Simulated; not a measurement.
## TiNb under changes of volume

One of the cells (17.673 Å³/atom); the others are scaled copies at fixed shape and fractional positions:

```
Nb Ti
1.0
     1.64100   -2.31805    0.00000
     1.64100    2.31805    0.00000
     0.00000    0.00000    4.64595
Nb Ti
1 1
Cartesian
  0.0000 0.0000 0.0000
  1.6410 0.0000 2.3230
```

The cell comes from a database or a generator and needn't be the stable form of this composition.

```yaml
Program: an electronic-structure code
Functional: PBE
Potentials_or_basis: built-in PAW
Cutoff: "420 eV (not typed: the program's choice for these potentials)"
k_mesh: 10 × 10 × 6
Occupations: fermi-dirac, width 0.05 eV
Spin: no spin polarisation
```

```csv
volume (Å³/atom),energy over the lowest point (meV/atom),pressure (GPa)
16.612,24.41,8.6
16.966,9.43,5.3
17.319,1.49,2.2
17.673,0.00,-0.6
18.026,?,?
18.380,14.25,-5.5
18.733,29.02,-7.7
```

Q: What does the run at 18.026 Å³/atom give?

A: Energy over the lowest point 4.42 meV/atom; pressure -3.2 GPa.

Worked out: A Birch-Murnaghan fit of order 3 (a polynomial in V^(-2/3)) to the other rows has its minimum at 17.58 Å³/atom with B0 = V·E''(V) = 136 GPa and B' = 3.3 at fixed shape and positions, which overstates the stiffness. It gives 4.41 meV/atom at 18.026 Å³/atom, against the run's 4.42, and -dE/dV = -3.3 GPa, against -3.2.

Energies are extrapolated to zero smearing.

Time and hardware: 7 timed runs behind this (PBE single point; inputs of 2 atoms) took 2.3 to 3.8 s of wall time each (median 2.6 s), on one thread of Intel Xeon at 2.3 GHz. Launch command: `dft run input.yaml --threads 1 --pin off --max-ram 3584MiB --backend cpu --events-out ev --progress --plain --runs-dir out`. The hosts were shared with other jobs. The program was a development build.
